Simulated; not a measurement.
# HfCo: response to equal strain of all cell vectors

The task here is to estimate one member of a computed series from the others.

Method: DFT PBEsol, scalar-relativistic, plane waves, PAW.

### The structure to begin with

It takes space group Pm-3m (No. 221, cubic). The conventional cell has a = 3.164 Å, b = 3.164 Å, c = 3.164 Å, α = 90.00°, β = 90.00°, γ = 90.00°. Around Hf (site symmetry m-3m) lie 8 Co at 2.74 Å. Co (site symmetry m-3m) has 8 Hf at 2.74 Å as nearest neighbours.

Coordinates:

```cif
data_structure
_symmetry_space_group_name_H-M 'P 1'
_symmetry_Int_Tables_number 1
_cell_length_a 3.1640
_cell_length_b 3.1640
_cell_length_c 3.1640
_cell_angle_alpha 90.000
_cell_angle_beta 90.000
_cell_angle_gamma 90.000
_cell_volume 31.67
loop_
_atom_site_label
_atom_site_type_symbol
_atom_site_fract_x
_atom_site_fract_y
_atom_site_fract_z
_atom_site_occupancy
Hf1 Hf 0.50000 0.50000 0.50000 1
Co1 Co 0.00000 0.00000 0.00000 1
```

The structure comes from the Crystallography Open Database.

Set-up of the first run:

(A quick probe on a coarse mesh, which set the mesh and smearing, is not shown.)

input.yaml

```yaml
crystal:
  lattice:
    - [3.164, 0.0, 0.0]
    - [0.0, 3.164, 0.0]
    - [0.0, 0.0, 3.164]
  atoms:
    - { symbol: Hf, position: [0.5, 0.5, 0.5] }
    - { symbol: Co, position: [0.0, 0.0, 0.0] }
basis:
  ecutwfc: 420
kpoints:
  mp_grid: { grid: [6, 6, 6] }
hamiltonian:
  xc: pbesol
scf:
  occupations: { method: gaussian, width: 0.1 }
output:
  forces: true
  stress: true
  eigenvalues: true
relax:
  adjacent_minimum: "off"
  f_tol: 0.05
  max_steps: 80
  cell: { stress_tol: 0.5 }
```

Steps of the session up to this table: Coarse relaxation; Full relaxation; Reference cell for the strains; Strain -2.0 %; At +2.0 %; The cell strained by -4.0 %; The cell strained by +4.0 %; At -6.0 %; The cell strained by +6.0 %.

One of the session's tables, all rows but one given; the rest of the session is left out.

Lengths are those of the vectors of the cell that was run; stresses in GPa:

```
strain (%)  ΔE (meV/atom)  a (Å)  b (Å)  c (Å)
      -6.0          326.3  2.923  2.923  2.923
      -4.0          136.7  2.986  2.986  2.986
      -2.0              ?      ?      ?      ?
      +0.0            0.0  3.110  3.110  3.110
      +2.0           28.6  3.172  3.172  3.172
      +4.0          107.9  3.234  3.234  3.234
      +6.0          229.0  3.297  3.297  3.297
```

Estimate the missing values for strain (%) = -2.0.

Worked estimate for «ΔE (meV/atom)». A straight line through the neighbours (-4.0, 136.7) and (0.0, 0.0) gives 136.7 + (0.0 − 136.7) × (-2.0 + 4.0) / (0.0 + 4.0) = 68.3; a parabola fitted to 4 rows on both sides gives 32.0.

**Answer.** ΔE (meV/atom): 32.2; a (Å): 3.048; b (Å): 3.048; c (Å): 3.048. In «ΔE (meV/atom)» the line misses by +36.1 and the parabola by -0.2.

ΔE is over the unstrained cell. Stress in GPa, positive in compression, on the Cartesian axes of the input. 

Caveats from the session: Spin polarisation is off in the runs that give these values; a magnetic solution could lie lower. Warnings in the runs' records: seeded moment not kept.

Wall time of the runs with 2 atoms in the input: PBEsol single point (8 runs), 3.7 to 16 s each on 1 to 2 threads; PBEsol cell relaxation (2 runs), 5.4 to 15 s each on 2 threads. They ran on Intel Xeon Platinum 8488C (Sapphire Rapids), where recorded. Launch command of the longest: `dft run input.yaml --threads 2 --pin off --max-ram 5120MiB --backend cpu --events-out ev --progress --plain --runs-dir out`. This isn't a like-for-like benchmark. Some hosts were shared with other jobs. The program was a development build.
